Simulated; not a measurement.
## Charge transition levels of the Br on the F site in KF, term by term

Theory: DFT PBE, scalar-relativistic, plane waves, PAW. Run with 420 eV cutoff, 2×2×2 k-mesh, shifted by half a step, Gaussian smearing of 0.01 eV, collinear spin in charge +1, -1 alone.

Host crystal, relaxed:

```
K F
1.0
     0.00000    2.71033    2.71033
     2.71033    0.00000    2.71033
     2.71033    2.71033    0.00000
K F
1 1
Direct
  0.00000 0.00000 0.00000
  0.50000 0.50000 0.50000
```

The Br on the F site was set at (0.500, 0.500, 0.500) of the host cell, in a supercell of 32 sites (637 Å³), relaxed at fixed cell in each charge q. The host's Kohn–Sham gap is 5.96 eV and its static dielectric constant 6.5 (mean). For each charge: the supercell's free energy over the neutral one with q electrons exchanged at the valence band top, F(q) − F(0) + qE_v; the image-charge term; and the term that aligns the potential far from the defect with the host's.

```
 q F(q) − F(0) + qE_v (eV) image charge (eV) alignment (eV)
+1                   -0.501              0.370           0.128
 0                    0.000              0.000           0.000
-1                    6.799              0.370          -0.316
```

Question: Add the terms and find the levels between neighbouring charges, ε(q/q′) = [A(q′) − A(q)]/(q − q′), with and without the two corrections.

Answer: A(q): -0.004 eV for +1, 0.000 eV for 0, 6.852 eV for -1.
| level | corrected (eV over E_v) | uncorrected (eV) |
| --- | --- | --- |
| (+1/0) | 0.00 | 0.50 |
| (0/-1) | 6.85 | 6.80 |

As a check, a point charge in a simple cubic cell of this volume has q²αe²/(2εL) = 0.363 q² eV (e² = 14.40 eV Å, α = 2.837, L = 8.60 Å); the shape of the real cell can change it somewhat. The term grows as q², so it pushes donor levels down and acceptor levels up. The program doubts the alignment for q = +1, so levels beside it are uncertain by about that term.

Question: Which of these charges is lowest with the Fermi level at the valence band top, at mid-gap and at the conduction band bottom?

Answer: The line A(q) + qE_F that lies lowest gives the charge: +1 at E_F = 0.00 eV, 0 at E_F = 2.98 eV, 0 at E_F = 5.96 eV. (0/-1) falls outside this Kohn–Sham gap, so the change of charge isn't reached within it; the real gap is usually wider and may hold a localised level, while a level that comes from a carrier in the host's bands only marks the band edge and moves with it. In charge +1, -1 the cell has partly filled levels, from a carrier spread over the host's bands, a defect level that the small cell broadens into a band, or a degenerate defect level that the symmetric start can't split, so the levels beside it are doubtful. In charge -1 the extra carrier may sit in the host's bands, sampled away from their edge; a term of -0.89 eV would put the level beside it at that edge (it also undoes corrections that don't apply to a spread carrier) and isn't included above. Charges beyond those computed could lie lower near the band edges.

Question: The neutral defect forms at 3.03 eV with atoms taken from and returned to the elements. What are the formation energies at those three Fermi levels, and what share of sites would hold the defect at 1200 K with E_F at mid-gap, if the host still stood at that temperature?

Answer: E_f = E_f(0) + A(q) + qE_F = 3.03, 3.03, 3.03 eV. In the dilute limit the share is exp(−E_f/k_BT) = exp(−3.034/0.1034) = 1.8×10⁻¹³, leaving out degeneracy and vibrational entropy. Both elements stand at their elemental potentials, a limit that the host or competing compounds often put out of reach. The small cell and the narrow Kohn–Sham gap leave errors of tenths of an eV or more, which change the share by orders of magnitude.

Run times: 7 of the runs behind this took 3.8 to 74 s of wall time each (median 11 s), on 1 to 4 threads of Arm Neoverse V1 (where recorded). Among them: PBE single point, 7.1 s on 4 threads; PBE relaxation (3 runs), 27 to 74 s each on 4 threads. Launch command of the longest: `dft run input.yaml --threads 4 --pin off --max-ram 6144MiB --backend cpu --events-out ev --progress --plain --runs-dir out`. Each time covers all that its run computed. Some machines were shared, so the times are rough. The program was a development build.
